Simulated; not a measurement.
How much does the functional matter for the cell of K2PdCl4?

The starting cell is an entry of the Crystallography Open Database (1988):

```xyz
7
Lattice="7.0259 0.0000 0.0000 0.0000 7.0259 0.0000 0.0000 0.0000 4.0797" Properties=species:S:1:pos:R:3 pbc="T T T"
K     0.0000    3.5130    2.0398
K     3.5130    0.0000    2.0398
Pd    0.0000    0.0000    0.0000
Cl    1.6310    1.6310    0.0000
Cl    5.3949    1.6310    0.0000
Cl    5.3949    5.3949    0.0000
Cl    1.6310    5.3949    0.0000
```

Atoms and cell were relaxed at zero pressure with plane-wave PAW DFT (one set of PAW datasets, made under PBE, for all functionals; 420 eV; 4×4×6 Γ-centred mesh, fermi-dirac occupations of width 0.020 eV; no spin polarisation, no spin-orbit coupling, no dispersion correction), keeping the symmetry (P4/mmm, No. 123).

**Question.** What cells and energies do LDA, PBEsol, PBE give?

**Answer.** The relaxed conventional cells:

| functional | a (Å) | c (Å) | volume (Å³/atom) | formation energy (eV/atom) |
| --- | --- | --- | --- | --- |
| LDA | 6.803 | 3.937 | 26.03 | -1.561 |
| PBEsol | 6.998 | 4.086 | 28.58 | -1.434 |
| PBE | 7.174 | 4.211 | 30.96 | -1.427 |
| the entry | 7.026 | 4.080 | 28.77 | – |

LDA gives the smallest volume and PBE the largest, 19.0 % more, the usual order, since LDA overbinds and PBE's gradient terms loosen the lattice. Against the entry's volume: LDA -9.5 %, PBEsol -0.6 %, PBE +7.6 %; PBEsol comes nearest. The formation energies span 0.13 eV an atom, lowest under LDA.

Caveats: each relaxation keeps the start's symmetry, so a distorted cell may lie lower; computed cells are at 0 K with fixed nuclei, while the entry holds thermal expansion, often some tenths of a per cent in volume and more in soft crystals; formation energies are at zero smearing against the elements' usual phases under the same functional, gases as free molecules, uncorrected.

Cost: 4 timed runs behind this (inputs of 7 atoms) took 28 to 46 s of wall time each, on 2 threads of Arm Neoverse V1. Launch command: `dft run input.yaml --threads 2 --pin off --max-ram 5632MiB --backend cpu --events-out ev --progress --plain --runs-dir out`. The hosts were shared, and the program was a development build.
